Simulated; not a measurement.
# How far is PAW off for NbRu3?

```
Nb Ru
1.0
     3.88000    0.00000    0.00000
     0.00000    3.88000    0.00000
     0.00000    0.00000    3.88000
Nb Ru
1 3
Direct
  0.00000 0.00000 0.00000
  0.00000 0.50000 0.50000
  0.50000 0.00000 0.50000
  0.50000 0.50000 0.00000
```

Atom numbers follow the list: Nb1, Ru2, Ru3, Ru4.

The cell is COD entry 2310239, as deposited and not checked against the literature; nothing was relaxed.

Spin polarisation is left out, and whether a magnetic state lies lower isn't shown here.

Levels of theory: DFT, PBE, PAW with the program's default frozen-core files, scalar-relativistic; DFT, PBE, all-electron LAPW, scalar-relativistic.

For PAW: a Γ-centred 9×9×9 k mesh, Fermi–Dirac smearing of 0.05 eV, cutoff 420 eV, no spin polarisation. LAPW targets a basis error of 1 meV/atom. The runs share mesh, smearing and spin set-up. Plane-wave (PAW) pressures include the program's estimate of the Pulay term.

Stress and pressure are positive in compression.

Levels count from the Fermi level.

| quantity | PAW | LAPW |
| --- | --- | --- |
| pressure (GPa) | 3.11 | 3.09 |
| highest filled level at X (eV) | -0.302 | -0.302 |
| lowest empty level at X (eV) | 0.890 | 0.890 |
| highest filled level at M (eV) | -0.095 | -0.095 |
| lowest empty level at M (eV) | 0.020 | 0.020 |
| highest filled level at Γ (eV) | -1.756 | -1.754 |
| lowest empty level at Γ (eV) | 0.483 | 0.484 |

PAW's pressure differs from the LAPW value by +0.02 GPa.

Run times: of two timed runs behind this (inputs of 4 atoms), the shorter took 32 s of wall time and the longer 90 s, on one thread (processor not recorded). Launch command: `dft run input.yaml --threads 1 --pin off --max-ram 3072MiB --backend cpu --events-out ev --progress --plain --runs-dir out`. The program was a development build.
